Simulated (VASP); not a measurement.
Runs of VASP 6.6.1 on YTl. All rows change the cell; the cell of one of them follows. It takes space group P4/mmm (No. 123, tetragonal). Conventional cell: a = 3.845 Å, b = 3.845 Å, c = 3.751 Å, α = 90.00°, β = 90.00°, γ = 90.00°. Around Y (site symmetry 4/mmm) lie 8 Tl at 3.30 Å and 2 Y at 3.75 Å. Tl (site symmetry 4/mmm) is surrounded by 8 Y at 3.30 Å and 2 Tl at 3.75 Å. 

```csv
cell,gap on the mesh (eV),pressure (GPa)
"strain +0.0250 x Voigt [1, 1, 0, 0, 0, 0], atoms carried along",none,-5.3
"strain +0.0750 x Voigt [1, 1, 0, 0, 0, 0], atoms carried along",none,-8.5
"strain -0.1000 x Voigt [1, 1, 0, 0, 0, 0], atoms carried along",none,(a)
"strain -0.0500 x Voigt [1, 1, 0, 0, 0, 0], atoms carried along",none,4.5
```

Alike in all rows: task single point; level LDA; potentials or basis VASP PAW LDA potentials, release 64 (Y_sv, Tl_d); no spin polarisation; k mesh 12 × 12 × 12; cutoff (eV) 520; smearing gaussian 0.15 eV.

**Question.** Fill in the values left out.

**Answer.** (a) 16.7.

Caveats: so large a pressure means that the cell lies far from this level's equilibrium, or that cutoff or potentials fall short (some runs).

A k mesh can miss the band edges, and the runs leave out spin-orbit coupling on Tl, Y.

A gap of «none» marks a metal or a gap under the smearing width.

Time and hardware: 4 timed runs behind this (LDA single point; inputs of 2 atoms) took 2.2 to 3.2 min of wall time each, on one MPI rank of Intel Xeon Platinum 8488C (Sapphire Rapids). Launch command: `mpirun -np 1 vasp_std > vasp.out`. The hosts were shared with other jobs.
